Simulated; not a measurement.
K: distorted cells

Theory: DFT PBEsol, scalar-relativistic, plane waves, PAW.

Cutoff 420 eV; k points 10×10×6 on the computed 2-atom cell (Γ-centred); Gaussian smearing, width 0.10 eV; no spin polarisation.

Reference cell:

```
K
1.0
     2.43796   -4.04761    0.00000
     2.43796    4.04761    0.00000
     0.00000    0.00000    7.81180
K
2
Cartesian
  2.4380 -2.5954 1.9529
  2.4380 2.5954 5.8588
```

Each variant moves atoms of this cell by the vectors given, if any (Å), and then applies a symmetric strain (tensor components, Cartesian axes). The reference cell isn't relaxed at this level. Energies are per atom at zero smearing, counted from the lowest variant. Pressure is positive in compression.

1. strain (xx yy zz yz xz xy, %) -0.09 0.87 0.45 -0.12 0.25 -0.07; moves: K1 (-0.023, -0.042, 0.036); K2 (0.023, 0.042, -0.036)
2. strain (xx yy zz yz xz xy, %) -2.07 1.36 0.50 0.85 0.33 0.00; moves: K1 (-0.024, -0.017, -0.002); K2 (0.024, 0.017, 0.002)
3. strain (xx yy zz yz xz xy, %) 2.65 4.18 0.42 0.00 0.00 0.00; moves: K1 (0.000, -0.150, 0.000); K2 (0.000, 0.150, 0.000)
4. strain (xx yy zz yz xz xy, %) 0.33 -1.25 -1.10 -0.33 0.00 0.00; moves: K1 (0.000, -0.083, 0.125); K2 (0.000, 0.083, -0.125)
5. no strain; moves: K2 (0.000, 0.000, 0.150)
6. strain (xx yy zz yz xz xy, %) 3.44 4.36 0.90 0.00 0.00 0.00; moves: K1 (0.000, 0.060, 0.000); K2 (0.000, -0.060, 0.000)
7. strain (xx yy zz yz xz xy, %) -4.02 -3.02 -4.42 0.95 -0.57 -1.00; moves: K1 (0.045, 0.089, 0.006); K2 (-0.045, -0.089, -0.006)
8. strain (xx yy zz yz xz xy, %) -6.08 -2.45 4.74 0.00 0.00 -4.28; moves: K1 (0.147, -0.202, 0.000); K2 (-0.147, 0.202, 0.000)

| variant | ΔE (meV/atom) | P (GPa) | largest force (eV/Å) | space group |
| --- | --- | --- | --- | --- |
| 1 | 4.6 | -0.29 | 0.02 | P-1 |
| 2 | 2.7 | -0.25 | 0.01 | P-1 |
| 3 | 15.3 | -0.42 | 0.01 | Cmcm |
| 4 | 7.0 | -0.16 | 0.09 | C2/m |
| 5 | 4.6 | -0.24 | 0.05 | C2/m |
| 6 | 18.6 | -0.45 | 0.01 | Cmcm |
| 7 | 0.0 | 0.15 | 0.02 | P-1 |
| 8 | 13.1 | -0.09 | 0.02 | P2_1/m |

This form isn't the element's structure at ambient conditions.

Timing: 8 timed runs behind this (PBEsol single point; inputs of 2 atoms) took 10 to 34 s of wall time each (median 16 s), on one thread (processor not recorded). Launch command: `dft run input.yaml --threads 1 --pin off --max-ram 1331MiB --backend cpu --events-out ev --progress --plain --runs-dir out`. The program was a development build.
